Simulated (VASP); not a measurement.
# KFeF3 under changes of volume

One of the cells (14.265 Å³/atom); the others are scaled copies at fixed shape and fractional positions:

```
Fe K F
1.0
     4.14708    0.00000    0.00000
     0.00000    4.14708    0.00000
     0.00000    0.00000    4.14708
Fe K F
1 1 3
Direct
  0.00000 0.00000 0.00000
  0.50000 0.50000 0.50000
  0.00000 0.00000 0.50000
  0.00000 0.50000 0.00000
  0.50000 0.00000 0.00000
```

| Item | Value |
| --- | --- |
| Program | VASP 6.6.1 |
| Functional | PBE |
| Potentials or basis | VASP PAW PBE potentials, release 64 (Fe, K_sv, F) |
| Cutoff | 520 eV |
| k mesh | 7 × 7 × 7 |
| Occupations | fermi-dirac, width 0.05 eV |
| Spin | collinear spin, ferromagnetic start |
| Starting moments | [3.0, 0.0, 0.0, 0.0, 0.0] μB |

```tsv
volume (Å³/atom)	energy over the lowest point (meV/atom)	pressure (GPa)
13.146	29.57	7.8
13.425	17.39	5.7
13.705	8.66	3.8
14.265	0.28	0.6
14.544	0.00	-0.7
14.824	?	?
```

Q: What does the run at 14.824 Å³/atom give?

A: Energy over the lowest point 1.93 meV/atom; pressure -1.9 GPa.

Worked out: A Birch-Murnaghan fit of order 3 (a polynomial in V^(-2/3)) to the other rows has its minimum at 14.44 Å³/atom with B0 = V·E''(V) = 69 GPa and B' = 4.7. It gives 1.97 meV/atom at 14.824 Å³/atom, against the run's 1.93, and -dE/dV = -1.7 GPa, against -1.9.

Energies are extrapolated to zero smearing.

Caveats: a cell with one magnetic atom can't hold antiferromagnetic order, which such compounds often take.

Timing: 6 timed runs behind this (PBE equation of state; inputs of 5 atoms) needed 2.6 to 3.4 min of wall time each (median 2.8 min), on one MPI rank of AMD EPYC 7571. Launch command: `mpirun -np 1 vasp_std > vasp.out`. The hosts were shared with other jobs, which can slow a run.
